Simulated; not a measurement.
# TaO2F: the cost of one run

Code: an electronic-structure code. PAW datasets, plane waves. Spin-unpolarised throughout; all numbers are computed.

## 1. The structure to begin with

The unstrained cell was relaxed with r2SCAN; in each strained cell the atoms were relaxed again with r2SCAN. Names of k-points are those of the unstrained zone, where strain can split equivalent points. First state: -5.9 % strain along x alone.

Space group Pmmm (No. 47), orthorhombic; a = 3.629 Å, b = 3.855 Å, c = 4.065 Å in the conventional setting, 14.22 Å³ an atom. Near Ta stand 4 O at 1.81–1.93 Å and 2 F at 2.03 Å; near O stand 2 Ta at 1.93 Å; near O stand 2 Ta at 1.81 Å; near F stand 2 Ta at 2.03 Å.

As a file:

```cif
data_structure
_symmetry_space_group_name_H-M 'Pmmm'
_symmetry_Int_Tables_number 47
_cell_length_a 3.6293
_cell_length_b 3.8552
_cell_length_c 4.0649
_cell_angle_alpha 90.000
_cell_angle_beta 90.000
_cell_angle_gamma 90.000
_cell_volume 56.87
loop_
_atom_site_label
_atom_site_type_symbol
_atom_site_symmetry_multiplicity
_atom_site_Wyckoff_symbol
_atom_site_fract_x
_atom_site_fract_y
_atom_site_fract_z
_atom_site_occupancy
Ta1 Ta 1 a 0.00000 0.00000 0.00000 1
O1 O 1 e 0.00000 0.50000 0.00000 1
O2 O 1 b 0.50000 0.00000 0.00000 1
F1 F 1 c 0.00000 0.00000 0.50000 1
```

## 2. -5.9 % strain along x alone: PBE

input.yaml reads:

```yaml
crystal:
  lattice:
    - [3.6292756435, 0.0, 0.0]
    - [0.0, 3.8551897636, 0.0]
    - [0.0, 0.0, 4.0648738922]
  atoms:
    - { symbol: Ta, position: [0.0, 0.0, 0.0] }
    - { symbol: O, position: [0.0, 0.5, 0.0] }
    - { symbol: O, position: [0.5, 0.0, 0.0] }
    - { symbol: F, position: [0.0, 0.0, 0.5] }
kpoints:
  mp_grid: { grid: [6, 6, 6] }
  band_path:
    path:
      - [0.0, 0.0, 0.0]
      - [0.0, 0.5, 0.0]
      - [0.5, 0.5, 0.0]
      - [0.0, 0.0, 0.5]
      - [0.0, 0.5, 0.5]
      - [0.5, 0.5, 0.5]
    npoints: 1
hamiltonian:
  xc: pbe
scf:
  occupations: { method: fermi_dirac, width: 0.02 }
  n_extra_bands: 5
output:
  forces: true
  stress: true
  eigenvalues: true
```

Launch:

```console
dft run input.yaml --threads 4 --pin off --max-ram 3686MiB --backend cpu --events-out ev --progress --plain --runs-dir out
```

**Question.** How long does this run take on 4 threads of Arm Neoverse N1, shared host, and how much memory does it need?

About 2.9 s, with a peak of 0.44 GiB.
